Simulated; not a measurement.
# MgF2: energy and pressure over a range of volumes

An exercise on one series of results from a longer session: the logs are not shown, and one member is left open.

Program: an electronic-structure code. Level of theory: DFT PBE, scalar-relativistic. These are calculated values, not measurements.

**The system as given**

The structure is tetragonal, space group P4_2/mnm (No. 136). The conventional cell has a = 4.621 Å, b = 4.621 Å, c = 3.016 Å, α = 90.00°, β = 90.00°, γ = 90.00°. Mg (site symmetry mmm) has 6 F at 1.98 Å as nearest neighbours. F (site symmetry m2m) is surrounded by 3 Mg at 1.98 Å.

Structure file:

```cif
data_structure
_symmetry_space_group_name_H-M 'P 1'
_symmetry_Int_Tables_number 1
_cell_length_a 4.6213
_cell_length_b 4.6213
_cell_length_c 3.0159
_cell_angle_alpha 90.000
_cell_angle_beta 90.000
_cell_angle_gamma 90.000
_cell_volume 64.41
loop_
_atom_site_label
_atom_site_type_symbol
_atom_site_fract_x
_atom_site_fract_y
_atom_site_fract_z
_atom_site_occupancy
Mg1 Mg 0.00000 0.00000 0.00000 1
Mg2 Mg 0.50000 0.50000 0.50000 1
F1 F 0.30280 0.30280 0.00000 1
F2 F 0.19720 0.80280 0.50000 1
F3 F 0.69720 0.69720 0.00000 1
F4 F 0.80280 0.19720 0.50000 1
```

Atoms are numbered in the order of the input: Mg1, Mg2, F3, F4, F5, F6.

The first run:

input.yaml reads:

```yaml
crystal:
  lattice:
    - [4.5588423436, 0.0, 0.0]
    - [0.0, 4.5588423436, 0.0]
    - [0.0, 0.0, 2.975139598]
  atoms:
    - { symbol: Mg, position: [0.0, 0.0, 0.0] }
    - { symbol: Mg, position: [0.5, 0.5, 0.5] }
    - { symbol: F, position: [0.3028, 0.3028, 0.0] }
    - { symbol: F, position: [0.1972, 0.8028, 0.5] }
    - { symbol: F, position: [0.6972, 0.6972, 0.0] }
    - { symbol: F, position: [0.8028, 0.1972, 0.5] }
kpoints:
  mp_grid: { grid: [5, 5, 7] }
  band_path:
    path:
      - [0.0, 0.0, 0.0]
      - [0.0, 0.5, 0.0]
      - [0.5, 0.5, 0.0]
      - [0.0, 0.0, 0.0]
      - [0.0, 0.0, 0.5]
      - [0.0, 0.5, 0.5]
      - [0.5, 0.5, 0.5]
      - [0.0, 0.0, 0.5]
      - [0.0, 0.5, 0.0]
    npoints: 5
scf:
  occupations: { method: fermi_dirac, width: 0.02 }
hamiltonian:
  xc: pbe
  pseudopotentials: { kind: all_electron, lapw: { basis_error: 0.001 } }
output:
  forces: true
  stress: true
  eigenvalues: true
```

Command:

```sh
> dft run input.yaml --threads 2 --pin off --max-ram 6144MiB --backend cpu --events-out ev --progress --plain --runs-dir out
```

Among the steps run: Volume × 0.96, LAPW; Volume × 0.96, PAW; Volume × 0.96, crystal datasets; Volume × 0.99, LAPW; Volume × 0.99, PAW; Volume × 0.99, crystal datasets; Volume × 1.02, LAPW; Volume × 1.02, PAW; Volume × 1.02, crystal datasets; Volume × 1.06, LAPW; Volume × 1.06, PAW; Volume × 1.06, crystal datasets.

One of the session's tables, all rows but one given; the rest of the session is left out.

It belongs to the step «The equation of state». 

| method | volume (Å³/atom) | pressure (GPa) | gap on the k mesh (eV) | largest force (eV/Å) |
| --- | --- | --- | --- | --- |
| LAPW | 10.305 | 11.54 | 7.52 | 0.134 |
| LAPW | 10.627 | 7.47 | 7.30 | 0.075 |
| LAPW | 10.949 | 3.97 | 7.09 | 0.022 |
| LAPW | 11.379 | 0.06 | 6.83 | 0.041 |
| PAW | 10.305 | 11.54 | 7.54 | 0.131 |
| PAW | 10.627 | ? | ? | ? |
| PAW | 10.949 | 3.94 | 7.10 | 0.020 |
| PAW | 11.379 | 0.01 | 6.84 | 0.043 |
| crystal datasets | 10.305 | 11.54 | 7.52 | 0.134 |
| crystal datasets | 10.627 | 7.47 | 7.30 | 0.075 |
| crystal datasets | 10.949 | 3.97 | 7.09 | 0.022 |
| crystal datasets | 11.379 | 0.05 | 6.83 | 0.041 |

**Question.** Estimate the row for PAW, 10.627.

As computed: pressure (GPa): 7.45; gap on the k mesh (eV): 7.32; largest force (eV/Å): 0.072. In the column «pressure (GPa)» it lies between crystal datasets, 10.949 (3.97) and LAPW, 10.627 (7.47).

Limits of these values: Warnings in the runs' records: crystal datasets made.

Cost: 12 timed runs behind this (inputs of 6 atoms) took 1.6 to 19 s of wall time each (median 7.1 s), on 2 threads of Arm Neoverse V1. The hosts were shared, so the times are rough. The program was a development build.
